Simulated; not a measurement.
## LuP: strain and displacement

```yaml
crystal:
  lattice:
    - [0.00000, 2.76186, 2.76186]
    - [2.76186, 0.00000, 2.76186]
    - [2.76186, 2.76186, 0.00000]
  atoms:
    - { symbol: Lu, position: [0.00000, 0.00000, 0.00000] }
    - { symbol: P, position: [0.50000, 0.50000, 0.50000] }
```

Atoms are numbered in the order listed.

Structure from Materials Project entry mp-10192 (possibly hypothetical), not relaxed further.

No spin–orbit coupling, which matters for the heavy atoms here.

All numbers below come from an electronic-structure code, DFT, LDA, all-electron PAW with datasets made for the crystal, scalar-relativistic.

Settings: a Γ-centred 11×11×11 k mesh, Fermi–Dirac smearing of 0.03 eV, cutoff 340 eV (chosen by the program for this cell), no spin polarisation.

The unchanged cell is at -6.42 GPa.

In a metal, stresses and small energies carry noise from the k mesh.

x, y and z are the Cartesian axes of the cell as listed; fractional coordinates follow a strain, and an engineering shear is twice the off-diagonal strain component.

**Question.** One change gave: energy change +1 meV/atom; stress change (xx, yy, zz, yz, xz, xy) 0.02, 0.02, -0.02, 0.00, 0.00, -1.01 GPa, compression positive. Which change was it?
A. xy engineering shear strain of +2 %
B. z strained by +3 % at fixed volume
C. atom 2 (P) moved by (0.1414, 0.1414, 0.0000) Å

**Answer.** A. For z strained by +3 % at fixed volume: energy change +14 meV/atom; stress change (xx, yy, zz, yz, xz, xy) 2.69, 2.69, -4.15, 0.00, 0.00, 0.00 GPa, compression positive. For atom 2 (P) moved by (0.1414, 0.1414, 0.0000) Å: energy change +50 meV/atom; stress change (xx, yy, zz, yz, xz, xy) 2.36, 2.36, -0.05, 0.00, 0.00, -0.75 GPa, compression positive; change of the force on P2 (-0.712, -0.712, 0.000) eV/Å.

**Question.** What force constant does this one finite step give for P2 along its displacement (all its periodic images move with it)?

**Answer.** k = −ΔF·u/|u|² = 5.03 eV/Å², so the force pulls the atom back.

Cost: 4 timed runs behind this (inputs of 2 atoms) took 14 to 66 s of wall time each, on one thread of Arm Neoverse V2 (where recorded). Launch command: `dft run input.yaml --threads 1 --pin off --max-ram 2048MiB --backend cpu --events-out ev --progress --plain --runs-dir out`. Some hosts were shared, so the times are rough. The program was a development build.
